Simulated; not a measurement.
The system is TiPd.

```
CELL_PARAMETERS angstrom
3.18000 0.00000 0.00000
0.00000 3.18000 0.00000
0.00000 0.00000 3.18000
ATOMIC_POSITIONS crystal
Pd 0.00000 0.00000 0.00000
Ti 0.50000 0.50000 0.50000
```

Base run:

| Item | Value |
| --- | --- |
| Program | unnamed code |
| Functional | r2SCAN |
| Potentials or basis | all-electron LAPW, scalar-relativistic |
| Cutoff | 253 eV |
| Density cutoff | 1013 eV |
| Basis error allowed | 0.001 eV/atom |
| k mesh | 8 × 8 × 8 |
| Occupations | fermi-dirac, width 0.05 eV |
| Spin | no spin polarisation |

Its results: pressure -3.5 GPa.

**Question.** After a change of settings the same cell gave: pressure -6.9 GPa. Which change was it?
A. functional from r2SCAN to LDA
B. functional from r2SCAN to PBEsol
C. functional from r2SCAN to BLYP

**Answer.** B.

Not every run made on this cell is shown here.

Timing: 5 timed runs behind this (inputs of 2 atoms) took 11 to 20 s of wall time each (median 15 s), on one thread of Arm Neoverse V1. The hosts were shared, and the program was a development build.
